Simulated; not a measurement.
## Collinear states of Mn3Ga

The calculation used DFT PBE, scalar-relativistic, plane waves, PAW.

```cif
data_structure
_symmetry_space_group_name_H-M 'P 1'
_symmetry_Int_Tables_number 1
_cell_length_a 4.3530
_cell_length_b 4.3530
_cell_length_c 4.3530
_cell_angle_alpha 128.659
_cell_angle_beta 128.659
_cell_angle_gamma 75.560
_cell_volume 48.94
loop_
_atom_site_label
_atom_site_type_symbol
_atom_site_fract_x
_atom_site_fract_y
_atom_site_fract_z
_atom_site_occupancy
Mn1 Mn 0.75000 0.25000 0.50000 1
Mn2 Mn 0.25000 0.75000 0.50000 1
Mn3 Mn 0.50000 0.50000 0.00000 1
Ga1 Ga 0.00000 0.00000 0.00000 1
```

```json
{
  "plane-wave cutoff": "420 eV",
  "Γ-centred k-mesh": "16×16×16",
  "occupation rule": "Gaussian smearing, 0.1 eV",
  "list of starting moments (μB, in atom order)": "4 4 4 0",
  "check for lower electronic states after the SCF": "off"
}
```

All runs keep this geometry, which isn't relaxed for the lowest state (largest force there 0.000 eV/Å, pressure 4.6 GPa) and needn't be a stable compound; relaxing each order would shift the differences by some 30 meV/atom, going by the pressures and a bulk modulus of about 150 GPa. Signs run over the atoms with starting moments. The large starts are 5 5 5 0 μB. The small starts are 0.5 0.5 0.5 0 μB. Site moments are spin moments in atom-centred spheres that scale with the neighbour distance. The states are those that the runs reached from these starts; a lower one can exist.

**Question.** Starts tried: no spin; ferromagnetic; large parallel starting moments; ferrimagnetic in the cell, signs ++-; ferrimagnetic in the cell, signs +-+; small parallel starting moments. Which state comes out lowest, and what are the moments?

**Answer.** The lowest state is ferrimagnetic, reached from the start “ferrimagnetic in the cell, signs ++-” and the start “ferrimagnetic in the cell, signs +-+”, with site moments (μB) Mn -2.12 (×2), Mn +2.64.

```
                               start ends energy above lowest (meV/atom) site moments (μB) gap on mesh (eV) P (GPa)
                             no spin non-magnetic                             247                     none over 0.05             metal    -10.9
                       ferromagnetic ferromagnetic                            79.7  Mn +2.14 (×2), Mn +0.69, Ga -0.05             metal     -0.6
     large parallel starting moments ferromagnetic                            79.7  Mn +2.14 (×2), Mn +0.69, Ga -0.05             metal     -0.6
ferrimagnetic in the cell, signs ++-  ferrimagnetic                            0.00            Mn +2.12 (×2), Mn -2.64             metal      4.6
ferrimagnetic in the cell, signs +-+  ferrimagnetic                            0.00            Mn -2.12 (×2), Mn +2.64             metal      4.6
     small parallel starting moments ferromagnetic                            79.7  Mn +2.14 (×2), Mn +0.69, Ga -0.05             metal     -0.6
```

Run times: 6 timed runs behind this (PBE single point; inputs of 4 atoms) took 16 s to 7.9 min of wall time each (median 82 s), on 2 threads (processor not recorded). The program was a development build.
